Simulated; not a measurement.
How far is PAW off for EuAgP?

```yaml
crystal:
  lattice:
    - [4.39500, 0.00000, 0.00000]
    - [-2.19750, 3.80618, 0.00000]
    - [0.00000, 0.00000, 8.05700]
  atoms:
    - { symbol: Eu, position: [0.00000, 0.00000, 0.00000] }
    - { symbol: Eu, position: [0.00000, 0.00000, 0.50000] }
    - { symbol: Ag, position: [0.33333, 0.66667, 0.75000] }
    - { symbol: Ag, position: [0.66667, 0.33333, 0.25000] }
    - { symbol: P, position: [0.33333, 0.66667, 0.25000] }
    - { symbol: P, position: [0.66667, 0.33333, 0.75000] }
```

Atoms are numbered in the order listed.

Conventional cell: a = 4.395 Å, b = 4.395 Å, c = 8.057 Å, α = 90.00°, β = 90.00°, γ = 120.00°. Eu (atom 1) is surrounded by 6 Ag at 3.24 Å and 6 P at 3.24 Å. Ag (atom 3) has 3 P at 2.54 Å as nearest neighbours. Around P (atom 5) lie 3 Ag at 2.54 Å.

The cell is COD entry 7209335, as deposited and not checked against the literature; nothing was relaxed.

Semilocal functionals without a Hubbard term describe localised f shells poorly; where the shell is localised, the real material differs.

The magnetic state is the one reached from the start moments; no search over orders was made, so it needn't be the ground state.

Spin–orbit coupling is left out, though it moves levels of the heavy atoms by tenths of an eV or more.

All numbers are computed: DFT, PBE, PAW with the program's default frozen-core files, scalar-relativistic; DFT, PBE, all-electron LAPW, scalar-relativistic.

For PAW: a Γ-centred 7×7×4 k mesh, Fermi–Dirac smearing of 0.05 eV, cutoff 420 eV, spin-polarised from start moments Eu1 7, Eu2 7 μB. LAPW targets a basis error of 1 meV/atom. The runs share mesh, smearing and spin set-up. Plane-wave (PAW) pressures include the program's estimate of the Pulay term.

Stress and pressure are positive in compression.

```json
{"method": "PAW", "moment of the cell (μB)": "14.00", "site moments (μB)": "Eu1 6.81, Ag3 0.00, P5 -0.05", "symmetry operations kept": "24", "pressure (GPa)": "-0.53"}
{"method": "LAPW", "moment of the cell (μB)": "14.00", "site moments (μB)": "Eu1 6.87, Ag3 0.02, P5 -0.05", "symmetry operations kept": "24", "pressure (GPa)": "-0.45"}
```

**Question.** Can the differences be read as the error of the PAW files?

**Answer.** Yes, as far as these numbers show: moments and symmetry agree, so the runs reached one state, and PAW's pressure is off by -0.08 GPa.

Of two timed runs behind this (inputs of 6 atoms), the shorter needed 54 s of wall time and the longer 2.3 min, on 2 threads (processor not recorded). The program was a development build.
